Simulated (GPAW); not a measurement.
Runs of GPAW 26.7.0 on IrRh3. It takes space group Pm-3m (No. 221, cubic). Conventional cell: a = 3.817 Å, b = 3.817 Å, c = 3.817 Å, α = 90.00°, β = 90.00°, γ = 90.00°. Around Ir (site symmetry m-3m) lie 12 Rh at 2.70 Å. Rh (site symmetry 4/mmm) is surrounded by 4 Ir at 2.70 Å and 8 Rh at 2.70 Å. The cell comes from a database or a generator and needn't be the stable form of this composition.

```csv
level,gap on the mesh (eV),pressure (GPa),relaxed volume (Å³/atom)
PBEsol,none,0.1,13.70
PBEsol+D3(BJ),none,0.0,13.38
PBEsol+D4,none,0.0,13.47
PBEsol+D3(BJ)+ATM,none,0.0,13.47
PBEsol+D3,none,0.0,(a)
```

Alike in all rows: task relaxation of cell and atoms; potentials or basis PAW data sets generated in the run's folder for this functional, pw; no spin polarisation; cell relaxed; k mesh 7 × 7 × 7; cutoff (eV) 600; smearing fermi-dirac 0.05 eV.

**Question.** Estimate the missing entries.

**Answer.** (a) 13.40.

Caveats: the real-space grid changes only in steps as the cell moves; pairwise dispersion overbinds metals, which lowers pressure and volume (some runs).

A k mesh can miss the band edges, and the runs leave out spin-orbit coupling on Ir, Rh.

A gap of «none» marks a metal or a gap under the smearing width.

Timing: 5 timed runs behind this (inputs of 4 atoms) took 2.6 to 3.4 min of wall time each (median 3.3 min), on one thread of Arm Neoverse V1. Of these: PBEsol cell relaxation, 2.6 min; PBEsol+D3(BJ) cell relaxation, 3.3 min; PBEsol+D3 cell relaxation, 3.3 min; PBEsol+D4 cell relaxation, 3.4 min. This isn't a like-for-like benchmark. The hosts were shared with other jobs, which can slow a run.
